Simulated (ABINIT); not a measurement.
# KNbO3 (Pm-3m) in ABINIT: reference runs

Aim: a first look at KNbO3 with PBE, on the cell as given.

Program: ABINIT 10.8.3 (patched build). These are calculated values, not measurements. Logs are shortened: lines on timing, memory, paths and dates and some standing lists are left out, and cuts for length are marked. The log counts tension as positive stress, the text compression.

### 1 The crystal as given

Symmetry: Pm-3m, No. 221, cubic system. The conventional cell has a = 4.029 Å, b = 4.029 Å, c = 4.029 Å, α = 90.00°, β = 90.00°, γ = 90.00°. Around Nb (site symmetry m-3m) lie 6 O at 2.01 Å. K (site symmetry m-3m) has 12 O at 2.85 Å as nearest neighbours. O (site symmetry 4/mmm) is surrounded by 2 Nb at 2.01 Å.

Measurements of this composition are mostly on another form, of space group No. 38.

### 2 Single point, PBE

Input file run.abi:

```
# Pseudopotentials
pp_dirpath "./"
pseudos "Nb.GGA_PBE-JTH.xml, K.GGA_PBE-JTH.xml, O.GGA_PBE-JTH.xml"

# Structure
acell 3*1.0 Angstrom
rprim
     4.0291827800     0.0000000000     0.0000000000
     0.0000000000     4.0291827800     0.0000000000
     0.0000000000     0.0000000000     4.0291827800
ntypat 3
znucl 41 19 8
natom 5
typat 1 2 3 3 3
xcart
     3.8070259801     3.8070259801     3.8070259801
     0.0000000000     0.0000000000     0.0000000000
     3.8070259801     3.8070259801     0.0000000000
     3.8070259801     0.0000000000     3.8070259801
     0.0000000000     3.8070259801     3.8070259801

# Plane-wave basis
ecut 23.0
pawecutdg 45.0
pawxcdev 0

# k points
kptopt 1
ngkpt 7 7 7
nshiftk 1
shiftk 0.0 0.0 0.0

# Exchange and correlation
ixc 11

# Bands and occupations
nband 24
occopt 3
tsmear 0.05 eV

# SCF cycle
nstep 100
tolvrs 1.0e-9

# Output
iomode 3
prtwf 0
prtden 0
prteig 0
prtebands 0
```

Potentials or basis: JTH PAW PBE v2.0.

The run is started by

```console
abinit run.abi > log 2>&1
```

run.abo:

```text
.Version 10.8.3 of ABINIT
 Symmetries : space group Pm -3 m (#221); Bravais cP (primitive cubic)
================================================================================
 Values of the parameters that define the memory need of the present run
     intxc =       0    ionmov =       0      iscf =      17    lmnmax =      18
     lnmax =       6     mgfft =      36  mpssoang =       3    mqgrid =    3001
     natom =       5  nloc_mem =       2    nspden =       1   nspinor =       1
    nsppol =       1      nsym =      48    n1xccc =       1    ntypat =       3
    occopt =       3   xclevel =       2
       mpw =        2340          nfft =       46656          nkpt =          20
 PAW method is used; the additional fine FFT grid is defined by:
   mgfftf=        48    nfftf =    110592
================================================================================
================================================================================

--------------------------------------------------------------------------------
------------- Echo of variables that govern the present computation ------------
--------------------------------------------------------------------------------
 -outvars: echo values of preprocessed input variables --------
            acell      1.8897261259E+00  1.8897261259E+00  1.8897261259E+00 Bohr
              amu      9.29063800E+01  3.90983000E+01  1.59994000E+01
             ecut      2.30000000E+01 Hartree
              ixc          11
         kptrlatt        7    0    0      0    7    0      0    0    7
          kptrlen      5.32983638E+01
            natom           5
            nband          24
            ngfft          36      36      36
          ngfftdg          48      48      48
             nkpt          20
            nstep         100
             nsym          48
           ntypat           3
           occopt           3
        pawecutdg      4.50000000E+01 Hartree
         pawxcdev           0
           prtden           0
        prtebands           0
           prteig           0
            prtwf           0
            rprim      4.0291827800E+00  0.0000000000E+00  0.0000000000E+00
                       0.0000000000E+00  4.0291827800E+00  0.0000000000E+00
                       0.0000000000E+00  0.0000000000E+00  4.0291827800E+00
          spgroup         221
           tolvrs      1.00000000E-09
           tsmear      1.83746611E-03 Hartree
            typat      1  2  3  3  3
           useylm           1
           xangst      2.0145913886E+00  2.0145913886E+00  2.0145913886E+00
                      -1.3821444092E-09 -1.3821444092E-09 -1.3821444092E-09
                       2.0145913886E+00  2.0145913886E+00 -1.3821444092E-09
                       2.0145913886E+00 -1.3821444092E-09  2.0145913886E+00
                      -1.3821444092E-09  2.0145913886E+00  2.0145913886E+00
            xcart      3.8070259801E+00  3.8070259801E+00  3.8070259801E+00
                      -2.6118743999E-09 -2.6118743999E-09 -2.6118743999E-09
                       3.8070259801E+00  3.8070259801E+00 -2.6118743999E-09
[... 191 lines left out ...]
 Eigenvalues (hartree) for nkpt=  20  k points:
 kpt#   1, nband= 24, wtk=  0.00292, kpt=  0.0000  0.0000  0.0000 (reduced coord)
  -1.82066   -0.94038   -0.94038   -0.94038   -0.80376   -0.42820   -0.41214   -0.41214
  -0.19880   -0.19880   -0.19880    0.11878    0.11878    0.11878    0.16292    0.16292
   0.16292    0.17675    0.17675    0.17675    0.25666    0.25666    0.25666    0.39040
      occupation numbers for kpt#   1
   2.00000    2.00000    2.00000    2.00000    2.00000    2.00000    2.00000    2.00000
   2.00000    2.00000    2.00000    2.00000    2.00000    2.00000    2.00000    2.00000
   2.00000    2.00000    2.00000    2.00000    0.00000    0.00000    0.00000    0.00000
 prteigrs : prtvol=0 or 1, do not print more k-points.

--- !EnergyTerms
iteration_state     : {dtset: 1, }
comment             : Components of total free energy in Hartree
kinetic             :  4.42927330657896E+01
hartree             :  3.05747779538328E+01
xc                  : -1.95497334460390E+01
Ewald energy        : -1.02630207114659E+02
psp_core            :  3.82602360721675E+00
local_psp           : -1.12816020409006E+02
PAW spherical_terms :  2.15722262080299E+01
internal            : -1.34730200134835E+02
'-kT*entropy'       : -1.08933861661593E-09
total_energy        : -1.34730200135924E+02
total_energy_eV     : -3.66619551489696E+03
...

--- !EnergyTermsDC
iteration_state     : {dtset: 1, }
comment             : '"Double-counting" decomposition of free energy'
band_energy         : -1.24642785358800E+01
Ewald energy        : -1.02630207114659E+02
psp_core            :  3.82602360721675E+00
xc_dc               : -2.55364656493815E+01
PAW spherical_terms :  2.07472520369955E+00
internal            : -1.34730202489004E+02
'-kT*entropy'       : -1.08933861661593E-09
total_energy_dc     : -1.34730202490094E+02
total_energy_dc_eV  : -3.66619557895717E+03
...

--- !EnergyTermsWithPAWCore
iteration_state     : {dtset: 1, }
comment             : 'Components of total free energy, including PAW core contributions'
Total energy        : -4.64812589506607E+03
Total energy DC     : -4.64812589742024E+03
Total energy (eV)   : -1.26481949050589E+05
Total energy DC (eV): -1.26481949114649E+05
...

 Cartesian components of stress tensor (hartree/bohr^3)
  sigma(1 1)=  2.36763944E-05  sigma(3 2)=  0.00000000E+00
  sigma(2 2)=  2.36763944E-05  sigma(3 1)=  0.00000000E+00
  sigma(3 3)=  2.36763944E-05  sigma(2 1)=  0.00000000E+00

-Cartesian components of stress tensor (GPa)         [Pressure= -6.9658E-01 GPa]
- sigma(1 1)=  6.96583572E-01  sigma(3 2)=  0.00000000E+00
- sigma(2 2)=  6.96583572E-01  sigma(3 1)=  0.00000000E+00
- sigma(3 3)=  6.96583572E-01  sigma(2 1)=  0.00000000E+00

== END DATASET(S) ==============================================================
================================================================================

 -outvars: echo values of variables after computation  --------
            acell      1.8897261259E+00  1.8897261259E+00  1.8897261259E+00 Bohr
           etotal     -1.3473020249E+02
            fcart     -0.0000000000E+00 -0.0000000000E+00 -0.0000000000E+00
                      -0.0000000000E+00 -0.0000000000E+00 -0.0000000000E+00
                      -0.0000000000E+00 -0.0000000000E+00 -0.0000000000E+00
                      -0.0000000000E+00 -0.0000000000E+00 -0.0000000000E+00
                      -0.0000000000E+00 -0.0000000000E+00 -0.0000000000E+00
            rprim      4.0291827800E+00  0.0000000000E+00  0.0000000000E+00
                       0.0000000000E+00  4.0291827800E+00  0.0000000000E+00
                       0.0000000000E+00  0.0000000000E+00  4.0291827800E+00
           strten      2.3676394387E-05  2.3676394387E-05  2.3676394387E-05
                       0.0000000000E+00  0.0000000000E+00  0.0000000000E+00
           xangst      2.0145913886E+00  2.0145913886E+00  2.0145913886E+00
                      -1.3821444092E-09 -1.3821444092E-09 -1.3821444092E-09
                       2.0145913886E+00  2.0145913886E+00 -1.3821444092E-09
                       2.0145913886E+00 -1.3821444092E-09  2.0145913886E+00
                      -1.3821444092E-09  2.0145913886E+00  2.0145913886E+00
             xred      4.9999999966E-01  4.9999999966E-01  4.9999999966E-01
                      -3.4303343499E-10 -3.4303343499E-10 -3.4303343499E-10
                       4.9999999966E-01  4.9999999966E-01 -3.4303343499E-10
                       4.9999999966E-01 -3.4303343499E-10  4.9999999966E-01
                      -3.4303343499E-10  4.9999999966E-01  4.9999999966E-01
 Calculation completed.
```

Wall time 26 s (1 thread of AMD EPYC 9R45 (Zen 5), shared host); peak memory 0.15 GiB.

Results:

| Item | Value |
| --- | --- |
| Free energy | -3666.1956 eV |
| Pressure | -0.7 GPa |
| Band gap on the k mesh | 1.57 eV, indirect (least direct gap 2.17 eV) |
| Valence electrons inside the program's atomic spheres | Nb 9.96; K 7.19; O 4.56 |

Caveat: an odd mesh through Γ misses points on the zone boundary, where band edges often lie.
